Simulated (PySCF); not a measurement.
## BiSe: equation of state with revPBE

BiSe:

```
Bi Se
1.0
     0.00000    2.99500    2.99500
     2.99500    0.00000    2.99500
     2.99500    2.99500    0.00000
Bi Se
1 1
Direct
  0.00000 0.00000 0.00000
  0.50000 0.50000 0.50000
```

Measurements of this composition are mostly on another form, of space group No. 164.

```
Program                                    : PySCF 2.14.0
Task                                       : equation of state
Functional                                 : revPBE
Potentials or basis                        : DZVP-MOLOPT-SR/GTH-PBE (potentials made for PBE)
k mesh                                     : 6 × 6 × 6
Occupations                                : fermi-dirac, width 0.05 eV
Spin                                       : no spin polarisation
Symmetry                                   : no
Density cutoff                             : 50 Ha
Exponents discarded below (exp_to_discard) : 0.02 1/bohr^2
Potentials                                 : Bi GTH-PBE-q5, Se GTH-PBE-q6
Coulomb method                             : multigrid
```

```
Equilibrium volume : 29.89 Å³/atom (rough: see the caveat)
Bulk modulus       : 54 GPa (rough)
```

Energy against volume, from the lowest point:
```tsv
volume (Å³/atom)	energy (meV/atom)
25.253	153.25
25.791	112.14
26.328	78.11
26.865	50.49
27.403	28.63
27.940	11.97
28.477	0.00
```

Run time: 9.9 min on 4 threads of Arm Neoverse V1 (shared host).

Caveat: the minimum lies near or beyond the end of the volumes run; the potentials were made for another functional, which shifts forces and pressure; the basis of atomic orbitals isn't converged, which shifts pressures, moduli and gaps.
